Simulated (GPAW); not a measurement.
# SiC (Moissanite 3C) (F-43m) in GPAW: settings compared

Aim: see how the results for SiC (Moissanite 3C) move with the level of theory and the settings. Levels: PBEsol, RPBE. Tasks: relaxation of cell and atoms.

Everything below comes from runs of GPAW 26.7.0. Logs are shortened: lines on timing, memory, paths and dates and some standing lists are left out, and cuts for length are marked. The log counts tension as positive stress, the text compression.

### Step 1. Starting point

Symmetry: F-43m, No. 216, cubic system. Conventional cell: a = 4.358 Å, b = 4.358 Å, c = 4.358 Å, α = 90.00°, β = 90.00°, γ = 90.00°. Around Si (site symmetry -43m) lie 4 C at 1.89 Å. C (site symmetry -43m) is surrounded by 4 Si at 1.89 Å.

### Step 2. Relaxation of cell and atoms, PBEsol

The input, run.py:

```python
from ase.filters import FrechetCellFilter
from ase.io import read, write
from ase.optimize import FIRE
from gpaw import GPAW, PW, setup_paths

setup_paths.insert(0, '.')

atoms = read('SiC.xyz')

calc = GPAW(mode=PW(800),
            xc='PBEsol',
            kpts={'size': (10, 10, 10), 'gamma': True},
            occupations={'name': 'fermi-dirac', 'width': 0.05},
            nbands=11,
            convergence={'density': 1e-05, 'forces': 0.0001},
            maxiter=150,
            txt='gpaw.txt')
atoms.calc = calc
opt = FIRE(FrechetCellFilter(atoms), trajectory='relax.traj', logfile='-')
done = opt.run(fmax=0.05, steps=40)
calc.write('gs.gpw')
write('result.traj', atoms)
print('Converged:', done)
print('Cell:', atoms.cell.cellpar().round(4))
print('Volume:', round(atoms.get_volume(), 4))
print(atoms.get_scaled_positions().round(5))
```

The input, SiC.xyz:

```xyz
2
Lattice="0.0000000000 2.1790000000 2.1790000000 2.1790000000 0.0000000000 2.1790000000 2.1790000000 2.1790000000 0.0000000000" Properties=species:S:1:pos:R:3 pbc="T T T"
Si     0.0000000000      0.0000000000      0.0000000000
C      3.2685000000      3.2685000000      3.2685000000
```

Potentials or basis: PAW data sets generated in the run's folder for this functional, pw.

On the command line:

```bash
$ gpaw-setup -f PBEsol C Si
$ OMP_NUM_THREADS=1 python run.py
```

gpaw.txt:

```text
__  _  _
 | _ |_)|_||  |
 |__||  | ||/\| - 26.7.0

Input parameters:
  mode=PW(ecut=800.0),
  convergence={'density': 1e-05, 'forces': 0.0001},
  kpts=MonkhorstPack(size=(10, 10, 10), gamma=True),
  maxiter=150,
  nbands=11,
  occupations=Occupations(name='fermi-dirac', width=0.05),
  xc=XC(name='PBEsol')

Diagonalizing LCAO Hamiltonian
Converting LCAO to pw mode

                 C

       Si

Atoms  # Å, Bohr magnetons
|   | symbol |        x |        y |        z |    initial magnetic moments |
|---|--------|----------|----------|----------|-----------------------------|
| 0 |     Si | 0.000000 | 0.000000 | 0.000000 | ( 0.0000,  0.0000,  0.0000) |
| 1 |      C | 3.268500 | 3.268500 | 3.268500 | ( 0.0000,  0.0000,  0.0000) |

Unit cell  # Å
| periodic |        x |        y |        z |  lengths |    angles |
|----------|----------|----------|----------|----------|-----------|
|      yes | 0.000000 | 2.179000 | 2.179000 | 3.081571 | 60.000000 |
|      yes | 2.179000 | 0.000000 | 2.179000 | 3.081571 | 60.000000 |
|      yes | 2.179000 | 2.179000 | 0.000000 | 3.081571 | 60.000000 |

Number of symmetries: 24
Symmetry operations  # r_c * U_cc + t_c -> r_c
|    | kind |            matrix            |
|----|------|------------------------------|
|  0 |  E   |  1, 0, 0,  0, 1, 0,  0, 0, 1 |
|  1 |  σ   |  1, 0, 0,  0, 0, 1,  0, 1, 0 |
|  2 |  σ   |  1, 0,-1,  0, 1,-1,  0, 0,-1 |
|  3 |  C3  |  1, 0,-1,  0, 0,-1,  0, 1,-1 |
|  4 |  C3  |  1,-1, 0,  0,-1, 1,  0,-1, 0 |
|  5 |  σ   |  1,-1, 0,  0,-1, 0,  0,-1, 1 |
|  6 |  σ   |  0, 1, 0,  1, 0, 0,  0, 0, 1 |
|  7 |  C3  |  0, 1, 0,  0, 0, 1,  1, 0, 0 |
|  8 |  C2  |  0, 1,-1,  1, 0,-1,  0, 0,-1 |
|  9 |  S4  |  0, 1,-1,  0, 0,-1,  1, 0,-1 |
| 10 |  C3  |  0, 0, 1,  1, 0, 0,  0, 1, 0 |
| 11 |  σ   |  0, 0, 1,  0, 1, 0,  1, 0, 0 |
| 12 |  S4  |  0, 0,-1,  1, 0,-1,  0, 1,-1 |
| 13 |  C3  |  0, 0,-1,  0, 1,-1,  1, 0,-1 |
[... 143 lines left out ...]
SCF iterations
|iter     | |      energy | eigst |  dens |force |
|---------|-|-------------|-------|-------|------|
|iter:   1| |  -17.484550 | -0.14 |       |      |
|iter:   2| |  -17.116809 | -2.42 | -0.57 |      |
|iter:   3| |  -15.862363 | -0.91 | -0.62 |      |
|iter:   4| |  -15.861268 | -2.95 | -1.33 |      |
|iter:   5| |  -15.862873c| -3.57 | -1.71 |      |
|iter:   6| |  -15.862932c| -5.50 | -2.69 |      |
|iter:   7| |  -15.862936c| -6.76 | -3.34 |      |
|iter:   8| |  -15.862936c| -7.98c| -4.20 |      |
|iter:   9| |  -15.862936c| -8.90c| -5.34c|      |
|iter:  10| |  -15.862936c| -9.89c| -5.94c|-15.81c|

Converged in 10 steps
Energy contributions relative to reference atoms: (reference = -8894.658675)

Energy contributions:
  Kinetic:          16.512766
  Coulomb:         -14.008503
  Zero:             -0.013869
  External:          0.000000
  Xc:              -18.353330
  Entropy:          -0.000000
  Spinorbit:         0.000000
  ----------------------------
  Free energy:     -15.862936
  Extrapolated:    -15.862936
[... 26 lines left out ...]
Stress tensor  # eV/Ang^3
|         x |         y |         z |
|-----------|-----------|-----------|
| -0.006191 |  0.000000 |  0.000000 |
|  0.000000 | -0.006191 | -0.000000 |
|  0.000000 | -0.000000 | -0.006191 |

Forces  # eV/Ang
|       x |        y |        z |
|---------|----------|----------|
| 0.00000 | -0.00000 | -0.00000 |  # Si   0
| 0.00000 | -0.00000 |  0.00000 |  # C    1

Interpolating wave functions to new cell

                 C

       Si

Atoms  # Å, Bohr magnetons
|   | symbol |        x |         y |         z |    initial magnetic moments |
|---|--------|----------|-----------|-----------|-----------------------------|
| 0 |     Si | 0.000000 | -0.000000 | -0.000000 | ( 0.0000,  0.0000,  0.0000) |
| 1 |      C | 3.269547 |  3.269547 |  3.269547 | ( 0.0000,  0.0000,  0.0000) |

Unit cell  # Å
| periodic |         x |         y |        z |  lengths |    angles |
|----------|-----------|-----------|----------|----------|-----------|
|      yes | -0.000000 |  2.179698 | 2.179698 | 3.082558 | 60.000000 |
|      yes |  2.179698 | -0.000000 | 2.179698 | 3.082558 | 60.000000 |
|      yes |  2.179698 |  2.179698 | 0.000000 | 3.082558 | 60.000000 |

Number of symmetries: 24
Symmetry operations  # r_c * U_cc + t_c -> r_c
|    | kind |            matrix            |
|----|------|------------------------------|
|  0 |  E   |  1, 0, 0,  0, 1, 0,  0, 0, 1 |
|  1 |  σ   |  1, 0, 0,  0, 0, 1,  0, 1, 0 |
|  2 |  σ   |  1, 0,-1,  0, 1,-1,  0, 0,-1 |
|  3 |  C3  |  1, 0,-1,  0, 0,-1,  0, 1,-1 |
|  4 |  C3  |  1,-1, 0,  0,-1, 1,  0,-1, 0 |
|  5 |  σ   |  1,-1, 0,  0,-1, 0,  0,-1, 1 |
|  6 |  σ   |  0, 1, 0,  1, 0, 0,  0, 0, 1 |
|  7 |  C3  |  0, 1, 0,  0, 0, 1,  1, 0, 0 |
|  8 |  C2  |  0, 1,-1,  1, 0,-1,  0, 0,-1 |
|  9 |  S4  |  0, 1,-1,  0, 0,-1,  1, 0,-1 |
| 10 |  C3  |  0, 0, 1,  1, 0, 0,  0, 1, 0 |
| 11 |  σ   |  0, 0, 1,  0, 1, 0,  1, 0, 0 |
| 12 |  S4  |  0, 0,-1,  1, 0,-1,  0, 1,-1 |
| 13 |  C3  |  0, 0,-1,  0, 1,-1,  1, 0,-1 |
[... 135 lines left out ...]
convergence criteria:
- Maximum integral of absolute [dens]ity change: 1e-05 electrons / valence electron
- Maximum change in the atomic [forces] across last 2 cycles: 0.0001 eV/Ang OR
Maximum error relative to the maximum force is below inf
- Maximum [total energy] change in last 3 cyles: 0.0005 eV / valence electron
- Maximum integral of absolute [eigenst]ate change: 4e-08 eV^2 / valence electron
maximum number of iterations: 150

SCF iterations
|iter     | |      energy | eigst |  dens |force |
|---------|-|-------------|-------|-------|------|
|iter:   1| |  -15.863095 | -4.18 |       |      |
|iter:   2| |  -15.863094 | -7.79c| -3.34 |      |
|iter:   3| |  -15.863090c| -6.09 | -3.37 |      |
|iter:   4| |  -15.863090c| -7.79c| -4.01 |      |
|iter:   5| |  -15.863090c| -7.75c| -4.47 |      |
|iter:   6| |  -15.863090c| -8.55c| -5.17c|      |
|iter:   7| |  -15.863090c| -9.29c| -6.31c|-15.66c|

Converged in 7 steps
Energy contributions relative to reference atoms: (reference = -8894.658675)

Energy contributions:
  Kinetic:          16.412252
  Coulomb:         -13.930850
  Zero:             -0.013764
  External:          0.000000
  Xc:              -18.330728
  Entropy:          -0.000000
  Spinorbit:         0.000000
  ----------------------------
  Free energy:     -15.863090
  Extrapolated:    -15.863090
[... 26 lines left out ...]
Stress tensor  # eV/Ang^3
|         x |         y |         z |
|-----------|-----------|-----------|
| -0.004838 | -0.000000 | -0.000000 |
| -0.000000 | -0.004838 | -0.000000 |
| -0.000000 | -0.000000 | -0.004838 |

Forces  # eV/Ang
|       x |       y |        z |
|---------|---------|----------|
| 0.00000 | 0.00000 | -0.00000 |  # Si   0
| 0.00000 | 0.00000 |  0.00000 |  # C    1

Interpolating wave functions to new cell

                 C

       Si

Atoms  # Å, Bohr magnetons
|   | symbol |         x |         y |         z |    initial magnetic moments |
|---|--------|-----------|-----------|-----------|-----------------------------|
| 0 |     Si | -0.000000 | -0.000000 | -0.000000 | ( 0.0000,  0.0000,  0.0000) |
| 1 |      C |  3.271413 |  3.271413 |  3.271413 | ( 0.0000,  0.0000,  0.0000) |

Unit cell  # Å
| periodic |         x |        y |        z |  lengths |    angles |
|----------|-----------|----------|----------|----------|-----------|
|      yes | -0.000000 | 2.180942 | 2.180942 | 3.084318 | 60.000000 |
|      yes |  2.180942 | 0.000000 | 2.180942 | 3.084318 | 60.000000 |
|      yes |  2.180942 | 2.180942 | 0.000000 | 3.084318 | 60.000000 |

Number of symmetries: 24
Symmetry operations  # r_c * U_cc + t_c -> r_c
|    | kind |            matrix            |
|----|------|------------------------------|
|  0 |  E   |  1, 0, 0,  0, 1, 0,  0, 0, 1 |
|  1 |  σ   |  1, 0, 0,  0, 0, 1,  0, 1, 0 |
|  2 |  σ   |  1, 0,-1,  0, 1,-1,  0, 0,-1 |
|  3 |  C3  |  1, 0,-1,  0, 0,-1,  0, 1,-1 |
|  4 |  C3  |  1,-1, 0,  0,-1, 1,  0,-1, 0 |
|  5 |  σ   |  1,-1, 0,  0,-1, 0,  0,-1, 1 |
|  6 |  σ   |  0, 1, 0,  1, 0, 0,  0, 0, 1 |
|  7 |  C3  |  0, 1, 0,  0, 0, 1,  1, 0, 0 |
|  8 |  C2  |  0, 1,-1,  1, 0,-1,  0, 0,-1 |
|  9 |  S4  |  0, 1,-1,  0, 0,-1,  1, 0,-1 |
| 10 |  C3  |  0, 0, 1,  1, 0, 0,  0, 1, 0 |
| 11 |  σ   |  0, 0, 1,  0, 1, 0,  1, 0, 0 |
| 12 |  S4  |  0, 0,-1,  1, 0,-1,  0, 1,-1 |
| 13 |  C3  |  0, 0,-1,  0, 1,-1,  1, 0,-1 |
[... 143 lines left out ...]
SCF iterations
|iter     | |      energy | eigst |  dens |force |
|---------|-|-------------|-------|-------|------|
|iter:   1| |  -15.863286 | -3.67 |       |      |
|iter:   2| |  -15.863283 | -7.30 | -3.09 |      |
|iter:   3| |  -15.863269c| -5.59 | -3.12 |      |
|iter:   4| |  -15.863269c| -7.28 | -3.76 |      |
|iter:   5| |  -15.863269c| -7.95c| -4.22 |      |
|iter:   6| |  -15.863269c| -8.34c| -4.93 |      |
|iter:   7| |  -15.863269c| -9.16c| -5.98c|      |
|iter:   8| |  -15.863269c|-10.29c| -6.55c|-16.03c|

Converged in 8 steps
Energy contributions relative to reference atoms: (reference = -8894.658675)

Energy contributions:
  Kinetic:          16.234078
  Coulomb:         -13.793209
  Zero:             -0.013621
  External:          0.000000
  Xc:              -18.290516
  Entropy:          -0.000000
  Spinorbit:         0.000000
  ----------------------------
  Free energy:     -15.863269
  Extrapolated:    -15.863269
[... 26 lines left out ...]
Stress tensor  # eV/Ang^3
|         x |         y |         z |
|-----------|-----------|-----------|
| -0.002439 | -0.000000 | -0.000000 |
| -0.000000 | -0.002439 | -0.000000 |
| -0.000000 | -0.000000 | -0.002439 |

Forces  # eV/Ang
|        x |        y |        z |
|----------|----------|----------|
| -0.00000 |  0.00000 | -0.00000 |  # Si   0
|  0.00000 | -0.00000 | -0.00000 |  # C    1

# Writing to gs.gpw (mode='')
```

It took 35 s on 1 thread of Arm Neoverse V1, shared host; peak memory 0.18 GiB.

Results:

| Item | Value |
| --- | --- |
| Free energy | -15.8633 eV |
| Relaxed volume | 10.37 Å³/atom |
| Relaxed cell | a = 3.084 Å, b = 3.084 Å, c = 3.084 Å, α = 60.00°, β = 60.00°, γ = 60.00° |
| Space group after relaxing (to 0.05 Å) | F-43m (No. 216) |
| Energy gained by relaxing | 0.2 meV/atom |
| Ionic steps | 3 |
| Pressure after relaxing | 0.4 GPa |
| Band gap on the k mesh | 1.24 eV, indirect (least direct gap 4.45 eV) |

The path:
| step | energy change (eV) | largest force (eV/Å) | pressure (GPa) | volume (Å³) |
| --- | --- | --- | --- | --- |
| 1 | 0.0000 | 0.0000 | 0.99 | 20.69 |
| 2 | -0.0002 | 0.0000 | 0.78 | 20.71 |
| 3 | -0.0003 | 0.0000 | 0.39 | 20.75 |

Final structure:
```yaml
crystal:
  lattice:
    - [0.00000, 2.18094, 2.18094]
    - [2.18094, 0.00000, 2.18094]
    - [2.18094, 2.18094, 0.00000]
  atoms:
    - { symbol: Si, position: [0.00000, 0.00000, 0.00000] }
    - { symbol: C, position: [0.75000, 0.75000, 0.75000] }
```

Levels at points of the mesh, in eV from the valence-band top:
```
           k point  band 1  band 2  band 3  band 4  band 5  band 6  band 7
(0.00, 0.00, 0.00)  -15.41    0.00    0.00    0.00    6.19    7.22    7.22
(0.50, 0.50, 0.00)  -10.36   -7.83   -3.21   -3.21    1.24    4.18   13.92
(0.50, 0.50, 0.50)  -11.81   -8.59   -1.06   -1.06    5.35    7.13    7.13
```

Caveat: the real-space grid changes only in steps as the cell moves. A k mesh can miss the band edges.

### Step 3. Relaxation of cell and atoms, RPBE

The input, run.py:

```python
from ase import Atoms
from ase.filters import FrechetCellFilter
from ase.io import write
from ase.optimize import LBFGS
from gpaw import GPAW, PW

atoms = Atoms(['Si', 'C'],
              cell=[[0.0, 2.179, 2.179],
                    [2.179, 0.0, 2.179],
                    [2.179, 2.179, 0.0]],
              scaled_positions=[[0.0, 0.0, 0.0],
                                [0.75, 0.75, 0.75]],
              pbc=True)

calc = GPAW(mode=PW(800),
            xc='RPBE',
            kpts={'size': (10, 10, 10), 'gamma': True},
            occupations={'name': 'fermi-dirac', 'width': 0.05},
            nbands=11,
            convergence={'density': 1e-05, 'forces': 0.0001},
            maxiter=150,
            txt='gpaw.txt')
atoms.calc = calc
opt = LBFGS(FrechetCellFilter(atoms), trajectory='relax.traj', logfile='-')
done = opt.run(fmax=0.01, steps=100)
calc.write('gs.gpw')
write('result.traj', atoms)
print('Converged:', done)
print('Cell:', atoms.cell.cellpar().round(4))
print('Volume:', round(atoms.get_volume(), 4))
print(atoms.get_scaled_positions().round(5))
```

Potentials or basis: the program's PAW data sets (release 1.2.1) made for this functional, pw.

On the command line:

```bash
$ OMP_NUM_THREADS=1 python run.py
```

Run time: 47 s. Hardware: 1 thread of Arm Neoverse V1, shared host; peak memory 0.18 GiB.

It converged, with:

| Quantity | Value |
| --- | --- |
| Free energy | -14.1973 eV |
| Relaxed volume | 10.72 Å³/atom |
| Relaxed cell | a = 3.118 Å, b = 3.118 Å, c = 3.118 Å, α = 60.00°, β = 60.00°, γ = 60.00° |
| Space group after relaxing (to 0.05 Å) | F-43m (No. 216) |
| Energy gained by relaxing | 9.4 meV/atom |
| Ionic steps | 4 |
| Pressure after relaxing | 0.0 GPa |
| Band gap on the k mesh | 1.39 eV, indirect (least direct gap 4.52 eV) |

Step by step:
```tsv
step	energy change (eV)	largest force (eV/Å)	pressure (GPa)	volume (Å³)
1	0.0000	0.0000	7.81	20.69
2	-0.0095	0.0000	5.31	20.92
3	-0.0187	0.0000	0.17	21.42
4	-0.0188	0.0000	0.00	21.44
```

Final structure:
```
Si C
1.0
     0.00000    2.20488    2.20488
     2.20488    0.00000    2.20488
     2.20488    2.20488    0.00000
Si C
1 1
Direct
  0.00000 0.00000 0.00000
  0.75000 0.75000 0.75000
```

Levels at points of the mesh, in eV from the valence-band top:
```tsv
k point	band 2	band 3	band 4	band 5	band 6	band 7
(0.00, 0.00, 0.00)	0.00	0.00	0.00	5.84	7.09	7.09
(0.50, 0.50, 0.00)	-7.68	-3.13	-3.13	1.39	4.26	13.70
(0.50, 0.50, 0.50)	-8.35	-1.05	-1.05	5.15	7.10	7.10
```

Caveat: the real-space grid changes only in steps as the cell moves.
